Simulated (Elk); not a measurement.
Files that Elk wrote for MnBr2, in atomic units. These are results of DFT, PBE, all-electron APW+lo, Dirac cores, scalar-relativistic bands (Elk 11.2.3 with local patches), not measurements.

```
CELL_PARAMETERS angstrom
3.87142 0.00000 0.00000
-1.93571 3.35275 0.00000
0.00000 0.00000 6.48343
ATOMIC_POSITIONS crystal
Mn 0.00000 0.00000 0.00000
Br 0.33333 0.66667 0.23213
Br 0.66667 0.33333 0.76787
```

Structure from Materials Project entry mp-28306 (possibly hypothetical), not relaxed further.

The runs use a Γ-centred 8×8×5 k mesh, Fermi–Dirac smearing of 0.0136 eV, R·Kmax = 8 on the mean sphere radius, lmax = 10, spin-polarised from start moments Mn1 up, ending with a cell moment of 5.00 μB; no run of a second program bears this one out, and levels, gaps and moments can depend on Elk's basis and start.

EVALCORE.OUT

```
Species :    1 (Mn), atom :    1
 n =  1, l =  0, k =  1 :   -235.8988241    
 n =  2, l =  0, k =  1 :   -26.98180659    
 n =  2, l =  1, k =  1 :   -23.05924832    
 n =  2, l =  1, k =  2 :   -22.67582860    
Species :    2 (Br), atom :    1
 n =  1, l =  0, k =  1 :   -488.9491121    
 n =  2, l =  0, k =  1 :   -63.34421218    
 n =  2, l =  1, k =  1 :   -57.00975763    
 n =  2, l =  1, k =  2 :   -55.26398729    
 n =  3, l =  0, k =  1 :   -8.428081615    
 n =  3, l =  1, k =  1 :   -6.225795073    
 n =  3, l =  1, k =  2 :   -5.974648322    
Species :    2 (Br), atom :    2
 n =  1, l =  0, k =  1 :   -488.9491121    
 n =  2, l =  0, k =  1 :   -63.34421218    
 n =  2, l =  1, k =  1 :   -57.00975763    
 n =  2, l =  1, k =  2 :   -55.26398729    
 n =  3, l =  0, k =  1 :   -8.428081615    
 n =  3, l =  1, k =  1 :   -6.225795073    
 n =  3, l =  1, k =  2 :   -5.974648322
```

LINENGY.OUT

```
Species : 1 (Mn), atom : 1
 APW functions :
  l = 0, energy derivative = 0 :   0.1500000000    
  l = 1, energy derivative = 0 :   0.1500000000    
  l = 2, energy derivative = 0 :   0.1500000000    
  l = 3, energy derivative = 0 :   0.1500000000    
  l = 4, energy derivative = 0 :   0.1500000000    
  l = 5, energy derivative = 0 :   0.1500000000    
  l = 6, energy derivative = 0 :   0.1500000000    
  l = 7, energy derivative = 0 :   0.1500000000    
  l = 8, energy derivative = 0 :   0.1500000000    
  l = 9, energy derivative = 0 :   0.1500000000    
  l = 10, energy derivative = 0 :   0.1500000000    
 local-orbital functions :
  l.o. = 1, l = 0, energy derivative = 0 :   0.1500000000    
  l.o. = 1, l = 0, energy derivative = 1 :   0.1500000000    
  l.o. = 2, l = 1, energy derivative = 0 :   0.1500000000    
  l.o. = 2, l = 1, energy derivative = 1 :   0.1500000000    
  l.o. = 3, l = 2, energy derivative = 0 :   0.1500000000    
  l.o. = 3, l = 2, energy derivative = 1 :   0.1500000000    
  l.o. = 4, l = 0, energy derivative = 0 :   0.1500000000    
  l.o. = 4, l = 0, energy derivative = 0 :   -2.811563653    
  l.o. = 5, l = 1, energy derivative = 0 :   0.1500000000    
  l.o. = 5, l = 1, energy derivative = 0 :   -1.663988162    
  l.o. = 6, l = 2, energy derivative = 0 :   0.1500000000    
  l.o. = 6, l = 2, energy derivative = 0 :   0.1131340062    
  l.o. = 7, l = 2, energy derivative = 0 :   0.1500000000    
  l.o. = 7, l = 2, energy derivative = 1 :   0.1500000000    
  l.o. = 7, l = 2, energy derivative = 2 :   0.1500000000    
Species : 2 (Br), atom : 1
 APW functions :
  l = 0, energy derivative = 0 :   0.1500000000    
  l = 1, energy derivative = 0 :   0.1500000000    
  l = 2, energy derivative = 0 :   0.1500000000    
  l = 3, energy derivative = 0 :   0.1500000000    
  l = 4, energy derivative = 0 :   0.1500000000    
  l = 5, energy derivative = 0 :   0.1500000000    
  l = 6, energy derivative = 0 :   0.1500000000    
  l = 7, energy derivative = 0 :   0.1500000000    
  l = 8, energy derivative = 0 :   0.1500000000    
  l = 9, energy derivative = 0 :   0.1500000000    
  l = 10, energy derivative = 0 :   0.1500000000    
 local-orbital functions :
  l.o. = 1, l = 0, energy derivative = 0 :   0.1500000000    
  l.o. = 1, l = 0, energy derivative = 1 :   0.1500000000    
  l.o. = 2, l = 1, energy derivative = 0 :   0.1500000000    
  l.o. = 2, l = 1, energy derivative = 1 :   0.1500000000    
  l.o. = 3, l = 2, energy derivative = 0 :   0.1500000000    
  l.o. = 3, l = 2, energy derivative = 1 :   0.1500000000    
  l.o. = 4, l = 2, energy derivative = 0 :   0.1500000000    
  l.o. = 4, l = 2, energy derivative = 0 :   -2.133347030    
  l.o. = 5, l = 0, energy derivative = 0 :   0.1500000000    
  l.o. = 5, l = 0, energy derivative = 0 :  -0.3313765827    
  l.o. = 6, l = 2, energy derivative = 0 :   0.1500000000    
  l.o. = 6, l = 2, energy derivative = 1 :   0.1500000000    
  l.o. = 6, l = 2, energy derivative = 2 :   0.1500000000    
Species : 2 (Br), atom : 2
 APW functions :
  l = 0, energy derivative = 0 :   0.1500000000    
  l = 1, energy derivative = 0 :   0.1500000000    
  l = 2, energy derivative = 0 :   0.1500000000    
  l = 3, energy derivative = 0 :   0.1500000000    
  l = 4, energy derivative = 0 :   0.1500000000    
  l = 5, energy derivative = 0 :   0.1500000000    
  l = 6, energy derivative = 0 :   0.1500000000    
  l = 7, energy derivative = 0 :   0.1500000000    
  l = 8, energy derivative = 0 :   0.1500000000    
  l = 9, energy derivative = 0 :   0.1500000000    
  l = 10, energy derivative = 0 :   0.1500000000    
 local-orbital functions :
  l.o. = 1, l = 0, energy derivative = 0 :   0.1500000000    
  l.o. = 1, l = 0, energy derivative = 1 :   0.1500000000    
  l.o. = 2, l = 1, energy derivative = 0 :   0.1500000000    
  l.o. = 2, l = 1, energy derivative = 1 :   0.1500000000    
  l.o. = 3, l = 2, energy derivative = 0 :   0.1500000000    
  l.o. = 3, l = 2, energy derivative = 1 :   0.1500000000    
  l.o. = 4, l = 2, energy derivative = 0 :   0.1500000000    
  l.o. = 4, l = 2, energy derivative = 0 :   -2.133347030    
  l.o. = 5, l = 0, energy derivative = 0 :   0.1500000000    
  l.o. = 5, l = 0, energy derivative = 0 :  -0.3313765827    
  l.o. = 6, l = 2, energy derivative = 0 :   0.1500000000    
  l.o. = 6, l = 2, energy derivative = 1 :   0.1500000000    
  l.o. = 6, l = 2, energy derivative = 2 :   0.1500000000
```

LSJ.OUT

```
Expectation values are computed only over the muffin-tin
Species : 1 (Mn)
 atom : 1
  L :   0.1462367104E-17  0.4500253692E-18 -0.1339476727E-16
  S :    0.000000000       0.000000000       2.209144941    
  J :   0.1462367104E-17  0.4500253692E-18   2.209144941    
Species : 2 (Br)
 atom : 1
  L :   0.3798926875E-18 -0.1548974074E-18 -0.4378101546E-19
  S :    0.000000000       0.000000000      0.5388789315E-01
  J :   0.3798926875E-18 -0.1548974074E-18  0.5388789315E-01
 atom : 2
  L :   0.3798926875E-18 -0.1548974074E-18 -0.4483980665E-19
  S :    0.000000000       0.000000000      0.5388789315E-01
  J :   0.3798926875E-18 -0.1548974074E-18  0.5388789315E-01
```

Problem. The reference level, the valence-band top, lies at 0.08521 Ha. How far below it, in eV, is the 2p1/2 level of the first atom?

Solution. 629.79 eV.

Run time: the Elk run behind this (3 atoms in its input) took 4.6 min of wall time on one thread (processor not recorded).
